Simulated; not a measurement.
# Te2Mo (Pm): a series of runs

Aim: see how the results for Te2Mo move with the level of theory and the settings. Levels: PBEsol+D3(BJ), RPBE+D4. Tasks: relaxation of cell and atoms.

Everything below comes from runs of the program. Logs are shortened: lines on timing, memory, paths and dates and some standing lists are left out, and cuts for length are marked.

## Step 1: Starting point

It takes space group Pm (No. 6, monoclinic). Conventional cell: a = 6.346 Å, b = 3.494 Å, c = 14.866 Å, α = 90.00°, β = 92.12°, γ = 90.00°. Around Te (site symmetry m) lie 3 Mo at 2.82 to 2.84 Å. Te (site symmetry m) has 3 Mo at 2.82 to 2.84 Å as nearest neighbours. Te (site symmetry m) has 3 Mo at 2.70 to 2.71 Å as nearest neighbours. Around Te (site symmetry m) lie 3 Mo at 2.70 to 2.71 Å. Te (site symmetry m) is surrounded by 3 Mo at 2.70 to 2.71 Å. Te (site symmetry m) is surrounded by 3 Mo at 2.70 to 2.71 Å. Around Te (site symmetry m) lie 3 Mo at 2.82 to 2.84 Å. Te (site symmetry m) is surrounded by 3 Mo at 2.82 to 2.84 Å.

The cell is a database's computed one.

## Step 2: Relaxation of cell and atoms, PBEsol+D3(BJ)

The input, input.yaml:

```yaml
crystal:
  lattice:
    - [6.3464495577, 0.0, 0.0]
    - [0.0, 3.49421554, 0.0]
    - [-0.5490254083, 0.0, 14.8561586148]
  atoms:
    - { symbol: Te, position: [0.06308657, 0.5, 0.40139181] }
    - { symbol: Te, position: [0.93626097, 0.0, 0.59892358] }
    - { symbol: Te, position: [0.56720469, 0.0, 0.36206281] }
    - { symbol: Te, position: [0.43253951, 0.5, 0.63827401] }
    - { symbol: Te, position: [0.09104745, 0.0, 0.13792275] }
    - { symbol: Te, position: [0.90945389, 0.5, 0.86175202] }
    - { symbol: Te, position: [0.58109276, 0.5, 0.09854983] }
    - { symbol: Te, position: [0.41934698, 0.0, 0.90115399] }
    - { symbol: Mo, position: [0.31968622, 0.0, 0.50682682] }
    - { symbol: Mo, position: [0.6797845, 0.5, 0.49352002] }
    - { symbol: Mo, position: [0.1814915, 0.5, 0.00653163] }
    - { symbol: Mo, position: [0.81900395, 0.0, 0.99308972] }
hamiltonian:
  xc: pbesol
  pseudopotentials: { kind: paw }
  dispersion: d3bj
kpoints:
  mp_grid: { grid: [4, 8, 2] }
scf:
  occupations: { method: fermi_dirac, width: 0.05 }
output:
  forces: true
  stress: true
  eigenvalues: true
relax:
  f_tol: 0.01
  max_steps: 40
  cell: { stress_tol: 0.05 }
```

Potentials or basis: built-in PAW.

The run is started by

```
$ dft run input.yaml --threads 4 --pin off --max-ram 11264MiB --backend cpu --events-out ev --progress --plain --runs-dir out
```

The program printed:

```text
Warning: RAYON_NUM_THREADS=4 ignored (pool sized by the plan → 4); use --threads N
Engine: dft, aarch64-unknown-linux-gnu
Pseudopotentials: kind: paw
Pseudopotential: Te, paw, valence charge 16, recommended cutoff 420 eV (normal), Te.paw
Pseudopotential: Mo, paw, valence charge 14, recommended cutoff 420 eV (normal), Mo.paw
Functional definition: PBEsol
  exchange = pbesol_x
  correlation = pbesol_c
Crystal: 12 atoms, lattice volume = 329.448 Å³
Basis set: ecut = 420 eV, 6429 PW (Γ), exchange–correlation on 90×48×200 points (8 copies of the dense FFT grid, shifted against one another)
Bands: 111, of which v1, the nominal top of the filled ones, is band 92 counted from 1 (91 counted from 0)
Symmetry: 2 space group operations
Space group: Pm (ITA 6), of the structure as read, at distance tolerance 6.9e-5 Å
k-points: 30 of 64 (time reversal used)
Non-local potential: Te, projectors of the file, l = 0: 2, l = 1: 2, l = 2: 2, l = 3: 2
Non-local potential: Mo, projectors of the file, l = 0: 3, l = 1: 2, l = 2: 2, l = 3: 1
PAW form: soft (Blöchl's): semilocal exchange-correlation on the pseudo side does not see the compensation charge
PAW frozen core: Te, regenerated for the run's functional, and the local potential with it (the file was generated under x = pbe(κ = 0.804, μ = 0.2195149727645171), c = pbe(β = 0.06672455060314922))
PAW frozen core: Mo, regenerated for the run's functional, and the local potential with it (the file was generated under x = pbe(κ = 0.804, μ = 0.2195149727645171), c = pbe(β = 0.06672455060314922))
PAW one-centre angular grid: Te, 590 points (default); XC on 64 Gauss nodes
PAW one-centre angular grid: Mo, 590 points (default); XC on 64 Gauss nodes
Initial density: superposition of atomic densities (neutral atoms: chi_scale 0, normalization atom), corrected by the library's trained network
Initial wavefunctions: pseudopotential atomic-orbital guess
Functional: x = pbesol(κ = 0.804, μ = 0.12345679012345678), c = pbesol(β = 0.046)
SCF iter   1: F=—  HF=-74810.621953 eV  |F-HF|=—  |Δ(HF+E_count)|=         —  Δρ=6.82e-3  dr2=2.76e-1  ethr=1.77e-3  ⟨swp⟩=6.1  Hψ=12190  notcnv=0  defer=41
preconditioner: auto → LDOS  [metal: Δε(μ)=0.020 eV  Ē_g=7.124 eV  σ=0.050 eV  W_gap=0.10  n_scr=92 (ndim 8)  ℏωp=17.4 eV  f_vac=0.086  D(μ)=2.99/eV (n_scr^D=14)  β→1.0]
SCF iter   2: F=—  HF=-74810.716707 eV  |F-HF|=—  |Δ(HF+E_count)|=   9.48e-2  Δρ=9.64e-3  dr2=1.07e0  ethr=1.50e-4  ⟨swp⟩=3.0  Hψ=5888  notcnv=0  defer=232
SCF iter   3: F=—  HF=-74810.608152 eV  |F-HF|=—  |Δ(HF+E_count)|=   1.09e-1  Δρ=1.40e-3  dr2=2.72e-2  ethr=1.50e-4  ⟨swp⟩=3.0  Hψ=4497  notcnv=0  defer=232
[... 149 lines left out ...]
--- Forces (eV/Å), atoms counted from 1 ---
  atom   1  Te    -0.00149528    -0.00000000    -0.00103573
  atom   2  Te     0.00147557     0.00000000     0.00100750
  atom   3  Te    -0.00159229     0.00000000     0.00075628
  atom   4  Te     0.00164448    -0.00000000    -0.00073058
  atom   5  Te    -0.00104430    -0.00000000    -0.00139553
  atom   6  Te     0.00103508     0.00000000     0.00139290
  atom   7  Te    -0.00212515    -0.00000000     0.00113189
  atom   8  Te     0.00207479     0.00000000    -0.00117699
  atom   9  Mo     0.00043945    -0.00000000     0.00044457
  atom  10  Mo    -0.00050653     0.00000000    -0.00040511
  atom  11  Mo    -0.00023226     0.00000000     0.00098803
  atom  12  Mo     0.00032642    -0.00000000    -0.00097711
  max |Σ_I F_I| component: 1.25e-7 eV/Å
--- Stress (GPa, compression-positive) ---
       -0.029707      -0.000000      -0.001855
       -0.000000      -0.011401      -0.000000
       -0.001855      -0.000000      -0.028935
  P = ⅓ Tr σ = -0.0233 GPa (-0.233 kbar)
--- Band table (eV; the first three rows and the last of 30) ---
  k-point 0: bands = ["-46.7378", "-46.7171", "-46.6683", "-46.6483", "-22.8980", "-22.8893", "-22.8868", "-22.8851", "-22.8593", "-22.8559", "-22.8556", "-22.8544", "-22.8500", "-22.8490", "-22.8448", "-22.8442", "-22.8429", "-22.8362", "-22.8339", "-22.8339", "-22.8315", "-22.8306", "-22.8167", "-22.8131", "-22.8128", "-22.8107", "-22.8026", "-22.8021", "-22.7967", "-22.7946", "-22.7936", "-22.7901", "-22.7889", "-22.7862", "-22.7836", "-22.7793", "-22.7713", "-22.7658", "-22.7569", "-22.7458", "-22.7348", "-22.7245", "-22.7165", "-22.7109", "-21.0552", "-21.0364", "-20.9348", "-20.9207", "-20.9145", "-20.8980", "-20.7770", "-20.7515", "-20.7387", "-20.7179", "-20.5979", "-20.5763", "0.3845", "1.0381", "1.3025", "2.3425", "2.4280", "2.6886", "2.8430", "3.1918", "7.7179", "7.8081", "8.3169", "8.5124", "9.2874", "9.4992", "9.6534", "9.9148", "10.3599", "11.3548", "11.4470", "11.5248", "11.6002", "11.6578", "11.8672", "11.9360", "12.2356", "12.3826", "12.6763", "12.9004", "13.1049", "13.3324", "13.5982", "13.7357", "13.9657", "13.9774", "14.4390", "14.6287", "14.8475", "14.9785", "15.0463", "15.2084", "15.2553", "16.0863", "16.1569", "16.3500", "16.5966", "17.0309", "17.1899", "17.2102", "17.2570", "17.5587", "17.8326", "18.1850", "18.8291", "18.9809", "19.1764"]
  k-point 1: bands = ["-46.7378", "-46.7171", "-46.6683", "-46.6483", "-22.8980", "-22.8894", "-22.8868", "-22.8851", "-22.8591", "-22.8558", "-22.8551", "-22.8545", "-22.8501", "-22.8500", "-22.8442", "-22.8440", "-22.8439", "-22.8362", "-22.8340", "-22.8338", "-22.8313", "-22.8305", "-22.8160", "-22.8149", "-22.8131", "-22.8081", "-22.8031", "-22.8026", "-22.7964", "-22.7946", "-22.7932", "-22.7906", "-22.7893", "-22.7862", "-22.7836", "-22.7791", "-22.7711", "-22.7659", "-22.7569", "-22.7458", "-22.7348", "-22.7244", "-22.7165", "-22.7109", "-21.0552", "-21.0364", "-20.9348", "-20.9207", "-20.9145", "-20.8980", "-20.7770", "-20.7514", "-20.7387", "-20.7179", "-20.5979", "-20.5763", "0.5656", "0.6041", "1.9545", "1.9833", "2.4284", "2.4357", "3.1138", "3.1205", "7.8760", "7.9744", "8.3340", "8.4123", "8.8704", "9.1530", "9.6814", "10.2046", "10.8953", "11.2183", "11.5254", "11.5298", "11.5686", "11.5855", "11.7864", "11.8384", "12.1872", "12.4076", "12.6670", "12.8092", "13.2739", "13.4130", "13.4641", "13.5525", "14.1178", "14.1525", "14.4535", "14.7000", "14.7031", "14.7776", "15.1173", "15.2017", "15.6649", "16.0671", "16.2749", "16.3112", "16.3237", "16.3249", "17.4929", "17.5043", "17.6082", "17.6219", "17.6813", "17.6940", "19.0326", "19.2241", "19.3884"]
  k-point 2: bands = ["-46.7341", "-46.7135", "-46.6699", "-46.6498", "-22.8958", "-22.8894", "-22.8847", "-22.8840", "-22.8570", "-22.8566", "-22.8532", "-22.8519", "-22.8513", "-22.8472", "-22.8447", "-22.8439", "-22.8404", "-22.8381", "-22.8377", "-22.8363", "-22.8296", "-22.8293", "-22.8173", "-22.8142", "-22.8130", "-22.8117", "-22.8043", "-22.8004", "-22.7962", "-22.7957", "-22.7913", "-22.7905", "-22.7886", "-22.7860", "-22.7842", "-22.7791", "-22.7709", "-22.7655", "-22.7580", "-22.7478", "-22.7343", "-22.7244", "-22.7162", "-22.7106", "-21.0494", "-21.0304", "-20.9477", "-20.9256", "-20.9230", "-20.9019", "-20.7872", "-20.7640", "-20.7406", "-20.7176", "-20.5976", "-20.5761", "0.5731", "1.2227", "1.4400", "2.4607", "2.5361", "2.8035", "2.9204", "3.2988", "7.9083", "8.0006", "8.4858", "8.6474", "9.3260", "9.6041", "9.7923", "9.8320", "10.3266", "10.9594", "11.1142", "11.2462", "11.3896", "11.6303", "11.7687", "11.9676", "12.1716", "12.2542", "12.2977", "12.7504", "12.9062", "13.0478", "13.1613", "13.1859", "13.6262", "13.9220", "13.9512", "14.2136", "14.2187", "14.9074", "15.3051", "15.3723", "15.4736", "16.0094", "16.0306", "16.2164", "16.3353", "16.4625", "16.6672", "16.9533", "17.0106", "17.4823", "17.6631", "17.7052", "19.0989", "19.1781", "20.2787"]
  k-point 29: bands = ["-46.6958", "-46.6958", "-46.6755", "-46.6755", "-22.9052", "-22.9052", "-22.8648", "-22.8648", "-22.8625", "-22.8625", "-22.8607", "-22.8607", "-22.8482", "-22.8482", "-22.8427", "-22.8427", "-22.8327", "-22.8327", "-22.8253", "-22.8253", "-22.8236", "-22.8236", "-22.8206", "-22.8206", "-22.8161", "-22.8161", "-22.8037", "-22.8037", "-22.7976", "-22.7976", "-22.7881", "-22.7881", "-22.7828", "-22.7828", "-22.7692", "-22.7692", "-22.7671", "-22.7671", "-22.7596", "-22.7596", "-22.7277", "-22.7277", "-22.7121", "-22.7121", "-21.0807", "-21.0807", "-21.0586", "-21.0586", "-20.8420", "-20.8420", "-20.8217", "-20.8217", "-20.6619", "-20.6619", "-20.6391", "-20.6391", "2.8400", "2.8400", "3.0121", "3.0121", "3.2042", "3.2042", "3.3481", "3.3481", "7.7586", "7.7586", "7.8877", "7.8877", "8.7439", "8.7439", "8.9672", "8.9672", "10.2558", "10.2558", "10.5241", "10.5241", "11.2387", "11.2387", "11.4047", "11.4047", "11.7932", "11.7933", "11.8356", "11.8356", "12.1447", "12.1447", "12.3061", "12.3062", "13.0253", "13.0253", "13.1531", "13.1531", "15.2562", "15.2562", "15.2981", "15.2981", "15.8421", "15.8421", "16.0177", "16.0177", "16.2825", "16.2826", "16.5413", "16.5414", "17.4665", "17.4665", "17.7754", "17.7754", "18.7640", "18.7640", "19.0259"]
--- Relaxed structure (9 steps of the walk, 8 accepted, 1 SCFs on fresh bases) ---
  F+E_penalty+E_count = -74811.71919680 eV   max|allowed force component| = 2.125e-3 eV/Å   (the final SCF, on the basis selected at the relaxed cell)
  cell:  # Å, volume = 275.1308 Å³
    - [6.268581085257219, 2.1498933871491996e-17, -0.09682259057251422]
    - [1.1836840133087645e-17, 3.417684373449563, 1.0499947242969541e-16]
    - [-0.7689373418111068, 4.445604666101463e-16, 12.85403626303089]
  atoms:
    - { symbol: Te, position: [0.05179831858263267, 0.5000000000000001, 0.3909810445003038] }
    - { symbol: Te, position: [0.948216947559354, -9.530860296000564e-18, 0.6090192475644843] }
    - { symbol: Te, position: [0.5562131148520032, 1.962693170418063e-17, 0.3412727688450173] }
    - { symbol: Te, position: [0.44379920213269236, 0.5, 0.6587259321805002] }
    - { symbol: Te, position: [0.096252786969851, -2.0337399382817036e-17, 0.15946536178093507] }
    - { symbol: Te, position: [0.9037335403711895, 0.5000000000000001, 0.840535046976928] }
    - { symbol: Te, position: [0.5886274242970158, 0.5000000000000001, 0.10849596780618527] }
    - { symbol: Te, position: [0.41135782964356493, 9.109824821757688e-18, 0.8915043088468994] }
    - { symbol: Mo, position: [0.31918188649556734, 6.943801068915206e-19, 0.5060912903096205] }
    - { symbol: Mo, position: [0.6808337479401718, 0.5, 0.49390763916316943] }
    - { symbol: Mo, position: [0.18292844434067276, 0.5000000000000001, 0.008095722322597271] }
    - { symbol: Mo, position: [0.8170557468152858, 1.1187614942222965e-18, 0.9919046597033597] }
```

It took 5.5 min on 4 threads of Arm Neoverse V2, shared host; peak memory 1.6 GiB.

What came out:

```yaml
Free_energy: -74811.7192 eV
Relaxed_volume: 22.93 Å³/atom
Relaxed_cell: a = 6.269 Å, b = 3.418 Å, c = 12.877 Å, α = 90.00°, β = 94.31°, γ = 90.00°
Space_group_after_relaxing_to_0.05_Å: P2_1/m (No. 11)
Energy_gained_by_relaxing: 92.9 meV/atom
Ionic_steps: 9
Pressure_after_relaxing: 0.0 GPa
Band_gap_on_the_k_mesh: none (metal or under the smearing width)
```

Forces in eV/Å, atoms in the order of the input:
```
Te  -0.001  0.000 -0.001
Te   0.001  0.000  0.001
Te  -0.002  0.000  0.001
Te   0.002  0.000 -0.001
Te  -0.001  0.000 -0.001
Te   0.001  0.000  0.001
Te  -0.002  0.000  0.001
Te   0.002  0.000 -0.001
Mo   0.000  0.000  0.000
Mo  -0.001  0.000  0.000
Mo   0.000  0.000  0.001
Mo   0.000  0.000 -0.001
```

The path:
```tsv
step	energy change (eV)	largest force (eV/Å)	volume (Å³)
1	0.0000	0.2373	329.45
2	-0.4216	1.0118	291.16
3	-0.9089	0.2291	281.29
4	-1.1018	0.4039	276.97
5	-1.1030	0.2660	274.35
6	-1.1207	0.0468	275.43
7	-1.1225	0.0129	275.05
8	-1.1225	0.0023	275.13
9	-1.1150	0.0024	275.13
```

Final structure:
```
Te Mo
1.0
     6.26858    0.00000   -0.09682
     0.00000    3.41768    0.00000
    -0.76894    0.00000   12.85404
Te Mo
8 4
Cartesian
  0.0241 1.7088 5.0207
  5.4757 0.0000 7.7365
  3.2242 0.0000 4.3329
  2.2755 1.7088 8.4243
  0.4807 0.0000 2.0405
  5.0188 1.7088 10.7168
  3.6064 1.7088 1.3376
  1.8931 0.0000 11.4196
  1.6117 0.0000 6.4744
  3.8881 1.7088 6.2828
  1.1405 1.7088 0.0864
  4.3591 0.0000 12.6709
```

Caveat: the volume moved by over 15 %; the plane-wave basis is chosen anew once the cell has moved, so the energies of steps on either side of that aren't comparable; the PAW data sets come from PBE, with cores solved anew for the run's functional, which leaves a small shift of forces and pressure. Spin-orbit coupling is left out, which matters for the levels of Te.

## Step 3: Relaxation of cell and atoms, RPBE+D4

input.yaml: that of step 2 with these lines changed.

```diff
@@ -19,7 +19,7 @@
 hamiltonian:
-  xc: pbesol
+  xc: rpbe
   pseudopotentials: { kind: paw }
-  dispersion: d3bj
+  dispersion: d4
 kpoints:
-  mp_grid: { grid: [4, 8, 2] }
+  mp_grid: { grid: [3, 6, 2] }
 scf:
```

Potentials or basis: built-in PAW.

The run is started by

```
$ dft run input.yaml --threads 4 --pin off --max-ram 11264MiB --backend cpu --events-out ev --progress --plain --runs-dir out
```

Run time: 3.8 min. Hardware: 4 threads of Arm Neoverse V2, shared host; peak memory 1.3 GiB.

The run converged. Its results:

```yaml
Free_energy: -75778.0250 eV
Relaxed_volume: 23.65 Å³/atom
Relaxed_cell: a = 6.313 Å, b = 3.451 Å, c = 13.078 Å, α = 90.00°, β = 95.00°, γ = 90.00°
Space_group_after_relaxing_to_0.05_Å: P2_1/m (No. 11)
Energy_gained_by_relaxing: 57.1 meV/atom
Ionic_steps: 12
Pressure_after_relaxing: 0.0 GPa
Band_gap_on_the_k_mesh: none (metal or under the smearing width)
```

The path:
```csv
step,energy change (eV),largest force (eV/Å),volume (Å³)
1,0.0000,0.2396,329.45
2,-0.0948,0.2946,290.73
3,-0.5406,0.5931,287.79
4,-0.5840,0.3543,294.39
5,-0.6481,0.1113,288.67
6,-0.6687,0.1377,284.17
7,-0.6873,0.0931,284.51
8,-0.6911,0.0476,283.54
9,-0.6920,0.0232,283.83
10,-0.6924,0.0101,283.86
11,-0.6924,0.0007,283.84
12,-0.6854,0.0005,283.84
```

Final structure:
```
Te Mo
1.0
     6.31149    0.00000   -0.13492
     0.00000    3.45108    0.00000
    -0.86183    0.00000   13.04966
Te Mo
8 4
Direct
  0.04933 0.50000 0.39082
  0.95069 0.00000 0.60918
  0.55319 0.00000 0.34275
  0.44682 0.50000 0.65725
  0.10113 0.00000 0.15805
  0.89886 0.50000 0.84195
  0.59256 0.50000 0.10896
  0.40742 0.00000 0.89104
  0.31851 0.00000 0.50582
  0.68150 0.50000 0.49418
  0.18391 0.50000 0.00792
  0.81608 0.00000 0.99208
```

Levels at points of the mesh, in eV from the Fermi level:
```
             k point  band 89  band 90  band 91  band 92  band 93  band 94  band 95  band 96
  (0.00, 0.00, 0.00)    -0.32    -0.28     0.13     0.35     0.52     0.67     0.74     0.94
 (0.00, 0.00, -0.50)    -0.14    -0.12     0.14     0.31     0.38     0.51     0.80     0.90
 (0.00, -0.50, 0.00)    -1.62    -1.62    -1.43    -1.43     0.89     0.89     1.16     1.16
(0.00, -0.50, -0.50)    -1.65    -1.65    -1.47    -1.47     0.83     0.83     1.18     1.18
```

Caveat: the plane-wave basis is chosen anew once the cell has moved, so the energies of steps on either side of that aren't comparable; the PAW data sets come from PBE, with cores solved anew for the run's functional, which leaves a small shift of forces and pressure. The run has no spin-orbit coupling, so splittings on Te are missing.
